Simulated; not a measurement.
# InCo3N (Pm-3m): a series of runs

The runs below take InCo3N through single point, with PBE.

Everything below comes from runs of the program. Logs are shortened: lines on timing, memory, paths and dates and some standing lists are left out, and cuts for length are marked.

### 1 Starting point

It takes space group Pm-3m (No. 221, cubic). Conventional cell: a = 3.827 Å, b = 3.827 Å, c = 3.827 Å, α = 90.00°, β = 90.00°, γ = 90.00°. In (site symmetry m-3m) is surrounded by 12 Co at 2.71 Å. Around Co (site symmetry 4/mmm) lie 2 N at 1.91 Å. N (site symmetry m-3m) is surrounded by 6 Co at 1.91 Å.

The cell comes from a database or a generator and needn't be the stable form of this composition.

### 2 Single point, PBE, collinear spin, ferromagnetic start, 10.54 Å³/atom (volume scaled by 0.94)

File input.yaml:

```yaml
crystal:
  lattice:
    - [3.7489753649, 0.0, 0.0]
    - [0.0, 3.7489753649, 0.0]
    - [0.0, 0.0, 3.7489753649]
  atoms:
    - { symbol: In, position: [0.0, 0.0, 0.0] }
    - { symbol: Co, position: [0.0, 0.5, 0.5], spin: 2.0 }
    - { symbol: Co, position: [0.5, 0.0, 0.5], spin: 2.0 }
    - { symbol: Co, position: [0.5, 0.5, 0.0], spin: 2.0 }
    - { symbol: "N", position: [0.5, 0.5, 0.5] }
kpoints:
  mp_grid: { grid: [7, 7, 7] }
scf:
  occupations: { method: fermi_dirac, width: 0.05 }
hamiltonian:
  xc: pbe
  pseudopotentials: { kind: all_electron, lapw: { basis_error: 0.001 } }
magnetization:
  spin_polarized: true
output:
  forces: true
  stress: true
  eigenvalues: true
```

Potentials or basis: all-electron LAPW, scalar-relativistic.

Started as:

```sh
$ dft run input.yaml --threads 4 --pin off --max-ram 14336MiB --backend cpu --events-out ev --progress --plain --runs-dir out
```

Output:

```text
Warning: RAYON_NUM_THREADS=4 ignored (pool sized by the plan → 4); use --threads N
LAPW: plane waves up to 10.921 Å⁻¹, error target 1.0e-3 eV per atom; small_component_spin mean_spin; N in spheres of 0.824 Å, 7 of its electrons in bands, Dirac shells []; Co in spheres of 1.051 Å, 17 of its electrons in bands, Dirac shells []; In in spheres of 1.095 Å, 37 of its electrons in bands, Dirac shells [] (how accurate: hamiltonian.pseudopotentials.lapw.basis_error, Limitations)
Engine: dft, x86_64-unknown-linux-gnu
Pseudopotentials: kind: all_electron
Pseudopotential: In, LAPW, valence charge 37, lapw/all_electron/scalar/gaussian/In, Koelling and Harmon's equation, gaussian nucleus
Pseudopotential: Co, LAPW, valence charge 17, lapw/all_electron/scalar/gaussian/Co, Koelling and Harmon's equation, gaussian nucleus
Pseudopotential: N, LAPW, valence charge 7, lapw/all_electron/scalar/gaussian/N, Koelling and Harmon's equation, gaussian nucleus
Functional definition: PBE
  parameter kappa = 0.804
  parameter beta = 0.06672455060314922
  exchange = pbe_x(kappa = kappa, mu = beta*pi^2/3)
  correlation = pbe_c(beta = beta)
Crystal: 5 atoms, lattice volume = 52.691 Å³
Basis set: ecut = 454.3932168376415 eV, 1189 PW (Γ), exchange–correlation at level 2
Bands: 61, of which v1, the nominal top of the filled ones, is band 48 counted from 1 (47 counted from 0)
Symmetry: 48 space group operations
Space group: Pm-3m (ITA 221), of the structure as read, at distance tolerance 3.7e-5 Å
Magnetic group: BNS 221.92 (UNI 1594), of the structure as read, at distance tolerance 3.7e-5 Å
k-points: 20 of 343
Non-local potential: In, projectors of the file, none
Non-local potential: Co, projectors of the file, none
Non-local potential: N, projectors of the file, none
Initial density: superposition of atomic densities (chi_scale 0.1, normalization cell, long waves kept (reshape's long-wave potential 0.01 eV rms))
Starting moments: Σ|m| = 6 μB on 3 of 5 sites
Initial wavefunctions: plane waves of lowest kinetic energy (no species holds an atomic orbital)
Functional: x = pbe(κ = 0.804, μ = 0.2195149727645171), c = pbe(β = 0.06672455060314922)
iter 1 solved again at ethr=4.69e-3 eV; its pass at ethr=1.00e-1 eV (dr2=4.45e0 eV) is discarded
SCF iter   1: F=—  HF=-275290.145191 eV  |F-HF|=—  |Δ(HF+E_count)|=         —  Δρ=5.92e-2 (↑4.98e-2 ↓5.92e-2)  dr2=4.45e0  dr2_m=9.37e-1  M=2.992 μB ∫|m|=3.288 μB  β_m=0.30  ethr=4.69e-3  ⟨swp⟩=2.0  Hψ=15145  notcnv=0
Mixer restart at iter 1: flushing history
preconditioner: auto → Kerker (q_TF=auto, 3.010 Å⁻¹)  [metal: Δε(μ)=0.022 eV  Ē_g=13.441 eV  σ=0.050 eV  W_gap=0.11  n_scr=26 (ndim 8)  ℏωp=34.3 eV  f_vac=0.000  D(μ)=3.40/eV (n_scr^D=32)]
spin=Collinear: Kerker preconditioning applied to the charge; magnetization (m = ρ↑ − ρ↓) channel mixes plain (no charge-response kernel on spin).
SCF iter   2: F=—  HF=-275289.368604 eV  |F-HF|=—  |Δ(HF+E_count)|=   7.77e-1  Δρ=4.17e-2 (↑3.48e-2 ↓4.17e-2)  dr2=1.99e0  dr2_m=5.16e-1  M=2.904 μB ∫|m|=3.199 μB  β_m=0.62  ethr=4.69e-3  ⟨swp⟩=2.1  Hψ=7237  notcnv=0
SCF iter   3: F=—  HF=-275289.078556 eV  |F-HF|=—  |Δ(HF+E_count)|=   2.90e-1  Δρ=1.66e-2 (↑9.01e-3 ↓1.66e-2)  dr2=6.63e-1  dr2_m=2.42e-2  M=2.599 μB ∫|m|=2.891 μB  β_m=0.58  ethr=2.09e-3  ⟨swp⟩=2.3  Hψ=7059  notcnv=0
SCF iter   4: F=—  HF=-275288.828232 eV  |F-HF|=—  |Δ(HF+E_count)|=   2.50e-1  Δρ=5.78e-3 (↑5.78e-3 ↓5.65e-3)  dr2=1.15e-1  dr2_m=2.78e-4  M=2.612 μB ∫|m|=2.902 μB  β_m=0.49  ethr=6.98e-4  ⟨swp⟩=2.9  Hψ=7430  notcnv=0
SCF iter   5: F=—  HF=-275288.797402 eV  |F-HF|=—  |Δ(HF+E_count)|=         —  Δρ=3.33e-3 (↑3.33e-3 ↓3.26e-3)  dr2=6.08e-2  dr2_m=1.93e-4  M=2.576 μB ∫|m|=2.861 μB  β_m=0.49  ethr=1.21e-4  ⟨swp⟩=2.0  Hψ=7263  notcnv=0
Mixer restart at iter 5: flushing history
the basis was enlarged: its passes take 2.6 MiB over the memory plan, 4 of 4 planned eigensolver slots
SCF iter   6: F=—  HF=-275288.792526 eV  |F-HF|=—  |Δ(HF+E_count)|=   4.88e-3  Δρ=2.66e-3 (↑2.66e-3 ↓2.63e-3)  dr2=3.96e-2  dr2_m=6.73e-5  M=2.580 μB ∫|m|=2.860 μB  β_m=0.74  ethr=6.40e-5  ⟨swp⟩=2.0  Hψ=6718  notcnv=0
SCF iter   7: F=—  HF=-275288.785821 eV  |F-HF|=—  |Δ(HF+E_count)|=   6.71e-3  Δρ=1.40e-3 (↑1.22e-3 ↓1.40e-3)  dr2=4.09e-3  dr2_m=2.55e-5  M=2.596 μB ∫|m|=2.872 μB  β_m=0.55  ethr=4.17e-5  ⟨swp⟩=2.0  Hψ=6925  notcnv=0
SCF iter   8: F=—  HF=-275288.781957 eV  |F-HF|=—  |Δ(HF+E_count)|=   3.86e-3  Δρ=3.98e-4 (↑3.98e-4 ↓3.39e-4)  dr2=5.73e-4  dr2_m=5.29e-6  M=2.597 μB ∫|m|=2.870 μB  β_m=0.64  ethr=4.31e-6  ⟨swp⟩=3.0  Hψ=7014  notcnv=0
iter 9 solved again at ethr=4.00e-8 eV; its pass at ethr=6.03e-7 eV (dr2=3.80e-5 eV) is discarded
SCF iter   9: F=—  HF=-275288.781787 eV  |F-HF|=—  |Δ(HF+E_count)|=   1.70e-4  Δρ=1.33e-4 (↑1.28e-4 ↓1.33e-4)  dr2=3.80e-5  dr2_m=1.72e-6  M=2.600 μB ∫|m|=2.875 μB  β_m=0.79  ethr=4.00e-8  ⟨swp⟩=2.0  Hψ=11748  notcnv=0
SCF iter  10: F=—  HF=-275288.781786 eV  |F-HF|=—  |Δ(HF+E_count)|=   7.83e-7  Δρ=5.26e-5 (↑2.67e-5 ↓5.26e-5)  dr2=2.22e-6  dr2_m=3.31e-7  M=2.601 μB ∫|m|=2.877 μB  β_m=0.73  ethr=4.00e-8  ⟨swp⟩=2.0  Hψ=6854  notcnv=0
SCF iter  11: F=—  HF=-275288.781779 eV  |F-HF|=—  |Δ(HF+E_count)|=   7.23e-6  Δρ=2.43e-5 (↑1.23e-5 ↓2.43e-5)  dr2=7.86e-7  dr2_m=4.17e-8  M=2.601 μB ∫|m|=2.878 μB  β_m=0.82  ethr=2.33e-9  ⟨swp⟩=2.5  Hψ=6894  notcnv=0
SCF iter  12: F=—  HF=-275288.781779 eV  |F-HF|=—  |Δ(HF+E_count)|=   1.07e-7  Δρ=5.35e-6 (↑5.35e-6 ↓4.92e-6)  dr2=5.90e-8  dr2_m=7.32e-10  M=2.601 μB ∫|m|=2.878 μB  β_m=0.86  ethr=8.27e-10  ⟨swp⟩=2.0  Hψ=6854  notcnv=0
SCF iter  13: F=-275288.781779 eV  HF=-275288.781779 eV  |F-HF|=1.01e-8  |Δ(HF+E_count)|=   3.73e-9  Δρ=2.52e-6 (↑2.52e-6 ↓2.44e-6)  dr2=1.37e-8  dr2_m=4.07e-11  M=2.601 μB ∫|m|=2.878 μB  ethr=6.21e-11  ⟨swp⟩=2.1  Hψ=6858  notcnv=0
SCF 1 converged in 13 iterations: F = -275288.781779 eV  dr2 = 1.37e-8
SCF converged after 13 iterations
Magnetization: 2.6011 μB (48.8005 up, 46.1995 down)
Absolute magnetization: 2.8779 μB (∫|ρ↑−ρ↓|)
Spin contamination: 0.0367 ħ² per cell (⟨S²⟩ above its minimum at these occupations)
Per-site moments (μB) at R_I (Å): [(-0.01937948552104274, 1.0949411677391065), (0.8708880216122896, 1.0509315850945795), (0.8708880216122896, 1.0509315850945795), (0.8708880216122896, 1.0509315850945795), (0.10266675181576845, 0.8235560694233773)]
Free energy (F): -275288.781779 eV
Harris-Foulkes:  -275288.781779 eV  (|F-HF|=1.01e-8)
Internal energy: -275288.759112 eV  (E = F + TS)
E sigma→0 (E₀):  -275288.770446 eV
Entropy (-TS):   -0.022667 eV (-4.533 meV/atom)
Fermi energy:    20.916254 eV
--- Per-component energies (eV) ---
  E_band       = -9506.240879
  E_kinetic    = 284934.510678
  E_xc         = -9422.419671
  E_electrostatic = -550800.850119  (all electrons and nuclei)
  E_smearing   = -0.022667  (= −TS)
  E_closure    = 0.000000  (closes the sum)
  E_atoms      = -275253.036464  (free atoms, spherical and without spin; not in F)
  Σ components = -275288.781779   (vs F -275288.781779, Δ=0.00e0)
  Basis errors (estimates in eV, not in F): energy 4.2e-4 per atom: plane waves 3.9e-4 (2.2e-4 summed), levels above the bands 3.2e-126, relativity 4.9e-8, radial functions 3.1e-5, core shells 1.7e-7; eigenvalues (radial functions only) 3.4e-6; not estimated: angular momenta, meshes, grids; target (lapw.basis_error) 1.0e-3; muffin-tin radii N 0.824 Å, Co 1.051 Å, In 1.095 Å
--- Forces (eV/Å), atoms counted from 1 ---
  atom   1  In    -0.00000000     0.00000000     0.00000000
  atom   2  Co    -0.00000000     0.00000000     0.00000000
  atom   3  Co    -0.00000000    -0.00000000     0.00000000
  atom   4  Co    -0.00000000     0.00000000     0.00000000
  atom   5  N      0.00000000     0.00000000    -0.00000000
  max |Σ_I F_I| component: 7.69e-30 eV/Å
--- Stress (GPa, compression-positive) ---
       18.528459       0.000000       0.000000
        0.000000      18.528459       0.000000
        0.000000       0.000000      18.528459
  P = ⅓ Tr σ = 18.5285 GPa (185.285 kbar)
--- Band table (eV; the first three rows and the last of 40) ---
  k-point 0 ↑: bands = ["-623.4746", "-623.4746", "-623.4746", "-407.2540", "-407.2540", "-407.2540", "-407.2516", "-407.2516", "-357.7656", "-94.5835", "-74.6721", "-74.6465", "-74.6465", "-53.0754", "-53.0754", "-53.0754", "-38.4815", "-38.4815", "-38.4815", "-37.7272", "-37.7272", "-37.7272", "-37.7146", "-37.7146", "-37.7146", "2.7898", "6.0654", "6.0654", "6.1860", "6.1860", "6.1860", "11.5058", "15.1434", "15.1434", "15.1434", "16.9579", "16.9579", "16.9579", "17.5819", "17.5819", "19.2864", "19.2864", "19.5797", "19.5797", "19.5797", "19.9813", "19.9813", "19.9813", "20.3381", "22.5662", "23.4616", "23.4616", "23.4616", "26.9586", "26.9586", "31.4681", "31.7624", "31.7624", "31.7624", "36.2174", "36.2174"]
  k-point 1 ↑: bands = ["-623.4746", "-623.4746", "-623.4746", "-407.2540", "-407.2540", "-407.2540", "-407.2516", "-407.2516", "-357.7656", "-94.5835", "-74.6710", "-74.6476", "-74.6465", "-53.0755", "-53.0754", "-53.0754", "-38.4810", "-38.4810", "-38.4808", "-37.7285", "-37.7268", "-37.7268", "-37.7154", "-37.7154", "-37.7148", "2.8862", "6.0737", "6.0989", "6.1846", "6.1846", "6.1889", "11.6003", "14.6579", "15.0316", "15.0316", "16.9716", "17.0658", "17.0658", "17.4415", "17.7002", "19.2806", "19.2815", "19.4653", "19.4653", "19.5474", "19.9815", "19.9874", "19.9874", "20.2474", "22.5619", "23.0620", "23.8134", "23.8134", "27.0133", "27.9023", "30.9698", "31.2863", "31.2863", "32.1670", "35.6212", "35.6212"]
  k-point 2 ↑: bands = ["-623.4746", "-623.4746", "-623.4746", "-407.2540", "-407.2540", "-407.2540", "-407.2516", "-407.2516", "-357.7656", "-94.5835", "-74.6680", "-74.6506", "-74.6464", "-53.0757", "-53.0754", "-53.0754", "-38.4800", "-38.4800", "-38.4794", "-37.7313", "-37.7257", "-37.7257", "-37.7177", "-37.7177", "-37.7153", "3.1183", "6.0925", "6.1735", "6.1815", "6.1815", "6.1954", "11.6975", "14.0743", "14.8253", "14.8253", "16.7560", "17.0036", "17.2292", "17.2292", "18.0208", "18.9945", "19.2607", "19.2963", "19.2963", "19.4735", "19.9820", "19.9969", "20.0128", "20.0128", "22.6441", "22.8907", "24.6117", "24.6117", "27.2048", "29.5282", "29.5728", "30.3059", "30.3059", "33.8321", "34.9632", "35.2272"]
  k-point 19 ↓: bands = ["-623.4772", "-623.4772", "-623.4772", "-407.2574", "-407.2574", "-407.2574", "-407.2550", "-407.2550", "-357.6785", "-94.5938", "-73.6156", "-73.6143", "-73.6143", "-53.0861", "-53.0861", "-53.0860", "-37.4913", "-37.3147", "-37.3147", "-36.8109", "-36.8101", "-36.8101", "-36.7112", "-36.7112", "-36.7105", "4.5534", "6.0539", "6.0539", "6.0843", "6.3250", "6.3250", "12.6266", "12.6695", "12.6695", "14.5469", "17.6220", "17.9001", "17.9001", "19.0980", "19.0980", "19.2773", "19.3194", "19.3194", "19.4276", "20.4215", "20.4215", "21.2399", "21.3218", "21.3218", "22.8736", "22.8736", "22.9386", "23.9496", "28.5782", "29.3811", "29.3811", "31.5017", "36.6836", "36.6836", "37.2663", "38.2339"]
```

It took 90 s on 4 threads of Intel Xeon at 2.50GHz (Skylake/Cascade Lake), shared host; peak memory 0.81 GiB.

Results:

| Property | Result |
| --- | --- |
| Free energy | -275288.7818 eV |
| Pressure | 18.5 GPa |
| Band gap on the k mesh | none (metal or under the smearing width) |
| Net moment | 2.60 μB per cell |
| Absolute moment | 2.88 μB per cell |
| Site moments | In -0.02; Co +0.87; N +0.10 μB |

### 3 Single point, PBE, collinear spin, ferromagnetic start, 10.76 Å³/atom (volume scaled by 0.96)

Edit input.yaml of step 2 so:

```diff
@@ -2,5 +2,5 @@
   lattice:
-    - [3.7489753649, 0.0, 0.0]
-    - [0.0, 3.7489753649, 0.0]
-    - [0.0, 0.0, 3.7489753649]
+    - [3.7753774697, 0.0, 0.0]
+    - [0.0, 3.7753774697, 0.0]
+    - [0.0, 0.0, 3.7753774697]
   atoms:
```

Potentials or basis: all-electron LAPW, scalar-relativistic.

Started as:

```sh
$ dft run input.yaml --threads 4 --pin off --max-ram 14336MiB --backend cpu --events-out ev --progress --plain --runs-dir out
```

It took 1.9 min on 4 threads of Intel Xeon at 2.50GHz (Skylake/Cascade Lake), shared host; peak memory 0.81 GiB.

The run converged. Its results:

```
Free energy            : -275288.8912 eV
Pressure               : 12.9 GPa
Band gap on the k mesh : none (metal or under the smearing width)
Net moment             : 2.67 μB per cell
Absolute moment        : 2.96 μB per cell
Site moments           : In -0.02; Co +0.89; N +0.10 μB
```

### 4 Single point, PBE, collinear spin, ferromagnetic start, 10.99 Å³/atom (volume scaled by 0.98)

Edit input.yaml of step 3 so:

```diff
@@ -2,5 +2,5 @@
   lattice:
-    - [3.7753774697, 0.0, 0.0]
-    - [0.0, 3.7753774697, 0.0]
-    - [0.0, 0.0, 3.7753774697]
+    - [3.8014153785, 0.0, 0.0]
+    - [0.0, 3.8014153785, 0.0]
+    - [0.0, 0.0, 3.8014153785]
   atoms:
```

Started as:

```sh
$ dft run input.yaml --threads 4 --pin off --max-ram 14336MiB --backend cpu --events-out ev --progress --plain --runs-dir out
```

Run time: 2.2 min. Hardware: 4 threads of Intel Xeon at 2.50GHz (Skylake/Cascade Lake), shared host; peak memory 0.82 GiB.

It converged, with:

```
Free energy            : -275288.9633 eV
Pressure               : 7.8 GPa
Band gap on the k mesh : none (metal or under the smearing width)
Net moment             : 2.74 μB per cell
Absolute moment        : 3.05 μB per cell
Site moments           : In -0.02; Co +0.92; N +0.11 μB
```

### 5 Single point, PBE, collinear spin, ferromagnetic start, 11.21 Å³/atom

Edit input.yaml of step 4 so:

```diff
@@ -2,5 +2,5 @@
   lattice:
-    - [3.8014153785, 0.0, 0.0]
-    - [0.0, 3.8014153785, 0.0]
-    - [0.0, 0.0, 3.8014153785]
+    - [3.8271013967, 0.0, 0.0]
+    - [0.0, 3.8271013967, 0.0]
+    - [0.0, 0.0, 3.8271013967]
   atoms:
```

Started as:

```sh
$ dft run input.yaml --threads 4 --pin off --max-ram 14336MiB --backend cpu --events-out ev --progress --plain --runs-dir out
```

It took 2.2 min on 4 threads of Intel Xeon at 2.50GHz (Skylake/Cascade Lake), shared host; peak memory 0.81 GiB.

It converged, with:

```yaml
Free_energy: -275289.0022 eV
Pressure: 3.4 GPa
Band_gap_on_the_k_mesh: none (metal or under the smearing width)
Net_moment: 2.81 μB per cell
Absolute_moment: 3.14 μB per cell
Site_moments: In -0.02; Co +0.95; N +0.11 μB
```

### 6 Single point, PBE, collinear spin, ferromagnetic start, 11.44 Å³/atom (volume scaled by 1.02)

Edit input.yaml of step 5 so:

```diff
@@ -2,5 +2,5 @@
   lattice:
-    - [3.8271013967, 0.0, 0.0]
-    - [0.0, 3.8271013967, 0.0]
-    - [0.0, 0.0, 3.8271013967]
+    - [3.8524471777, 0.0, 0.0]
+    - [0.0, 3.8524471777, 0.0]
+    - [0.0, 0.0, 3.8524471777]
   atoms:
```

Potentials or basis: all-electron LAPW, scalar-relativistic.

Started as:

```sh
$ dft run input.yaml --threads 4 --pin off --max-ram 14336MiB --backend cpu --events-out ev --progress --plain --runs-dir out
```

Run time: 2.1 min. Hardware: 4 threads of Intel Xeon at 2.50GHz (Skylake/Cascade Lake), shared host; peak memory 0.79 GiB.

The run converged. Its results:

```yaml
Free_energy: -275289.0115 eV
Pressure: -0.6 GPa
Band_gap_on_the_k_mesh: none (metal or under the smearing width)
Net_moment: 2.88 μB per cell
Absolute_moment: 3.22 μB per cell
Site_moments: In -0.02; Co +0.97; N +0.11 μB
```

### 7 Single point, PBE, collinear spin, ferromagnetic start, 11.66 Å³/atom (volume scaled by 1.04)

Edit input.yaml of step 6 so:

```diff
@@ -2,5 +2,5 @@
   lattice:
-    - [3.8524471777, 0.0, 0.0]
-    - [0.0, 3.8524471777, 0.0]
-    - [0.0, 0.0, 3.8524471777]
+    - [3.8774637694, 0.0, 0.0]
+    - [0.0, 3.8774637694, 0.0]
+    - [0.0, 0.0, 3.8774637694]
   atoms:
```

Started as:

```sh
$ dft run input.yaml --threads 4 --pin off --max-ram 14336MiB --backend cpu --events-out ev --progress --plain --runs-dir out
```

Wall time 2.1 min (4 threads of Intel Xeon at 2.50GHz (Skylake/Cascade Lake), shared host); peak memory 0.78 GiB.

Results (log left out):

* Free energy: -275288.9942 eV
* Pressure: -4.2 GPa
* Band gap on the k mesh: none (metal or under the smearing width)
* Net moment: 2.93 μB per cell
* Absolute moment: 3.30 μB per cell
* Site moments: In -0.03; Co +0.99; N +0.11 μB

### 8 Single point, PBE, collinear spin, ferromagnetic start, 11.88 Å³/atom (volume scaled by 1.06)

Edit input.yaml of step 7 so:

```diff
@@ -2,5 +2,5 @@
   lattice:
-    - [3.8774637694, 0.0, 0.0]
-    - [0.0, 3.8774637694, 0.0]
-    - [0.0, 0.0, 3.8774637694]
+    - [3.9021616568, 0.0, 0.0]
+    - [0.0, 3.9021616568, 0.0]
+    - [0.0, 0.0, 3.9021616568]
   atoms:
```

Started as:

```sh
$ dft run input.yaml --threads 4 --pin off --max-ram 14336MiB --backend cpu --events-out ev --progress --plain --runs-dir out
```

Run time: 1.8 min. Hardware: 4 threads of Intel Xeon at 2.50GHz (Skylake/Cascade Lake), shared host; peak memory 0.79 GiB.

It converged, with:

- Free energy: -275288.9532 eV
- Pressure: -7.4 GPa
- Band gap on the k mesh: none (metal or under the smearing width)
- Net moment: 2.98 μB per cell
- Absolute moment: 3.37 μB per cell
- Site moments: In -0.03; Co +1.01; N +0.11 μB
